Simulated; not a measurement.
## All-electron card of CaGaSnH

```xyz
4
Lattice="4.3852 0.0000 0.0000 -2.1926 3.7977 0.0000 0.0000 0.0000 4.9679" Properties=species:S:1:pos:R:3 pbc="T T T"
Ca    0.0000    2.5318    0.0000
Ga    0.0000    0.0000    3.0622
Sn    2.1926    1.2659    2.2182
H     0.0000    0.0000    4.7891
```

Atom numbers follow the list: Ca1, Ga2, Sn3, H4.

Conventional cell: a = 4.385 Å, b = 4.385 Å, c = 4.968 Å, α = 90.00°, β = 90.00°, γ = 120.00°. Ca (atom 1) is surrounded by 3 H at 2.54 Å. Around Ga (atom 2) lie 1 H at 1.73 Å. Sn (atom 3) has 3 Ga at 2.67 Å as nearest neighbours. H (atom 4) has 1 Ga at 1.73 Å as nearest neighbours.

The cell comes from COD entry 4124019, which wasn't checked; take it as a given geometry.

Spin–orbit coupling is left out, though it moves levels of the heavy atoms by tenths of an eV or more.

Methods: DFT, LDA, all-electron LAPW, scalar-relativistic; DFT, LDA, PAW with the program's default frozen-core files, scalar-relativistic.

For LAPW: a Γ-centred 8×8×6 k mesh, Fermi–Dirac smearing of 0.02 eV, basis error target 0.5 meV/atom, no spin polarisation. PAW takes a cutoff of 420 eV at this cell (files made with PBE, cores remade for this functional). The runs share mesh, smearing and spin set-up. Values come from LAPW unless marked.

```yaml
Stress_xx_yy_zz_compression_positive: -4.40, -4.40, -3.73 GPa
Bader_charges_from_the_PAW_run: Ca1 +1.33, Ga2 -0.13, Sn3 -0.68, H4 -0.52 e
Largest_force: 0.0047 Ry/bohr on Sn3
Löwdin_charges_with_0.29_e_of_the_cell_spilling_out_of_the_atomic_basis_so_their_sizes_and_signs_hang_on_that_basis: Ca1 1.72, Ga2 -0.64, Sn3 -0.57, H4 -0.22 e
Volume_per_atom: 20.68 Å³
```

Task: Smallest direct gap on the path: what does the calculation give?

Result: 0.58 eV.

Task: Give the computed value. Band gap.

Result: 0.17 eV, indirect from A (0, 0, 0.5) to K (0.333, 0.333, 0) (so small a gap may close at points that the mesh and path miss).

Task: Give the computed value. Pressure at this cell.

Result: -4.18 GPa.

Timing: of two timed runs behind this (inputs of 4 atoms), the shorter needed 66 s of wall time and the longer 2.9 min, on one thread of Intel Xeon Platinum 8259CL (Skylake/Cascade Lake). Launch command: `dft run input.yaml --threads 1 --pin off --max-ram 4096MiB --backend cpu --events-out ev --progress --plain --runs-dir out`. The hosts were shared, and the program was a development build.
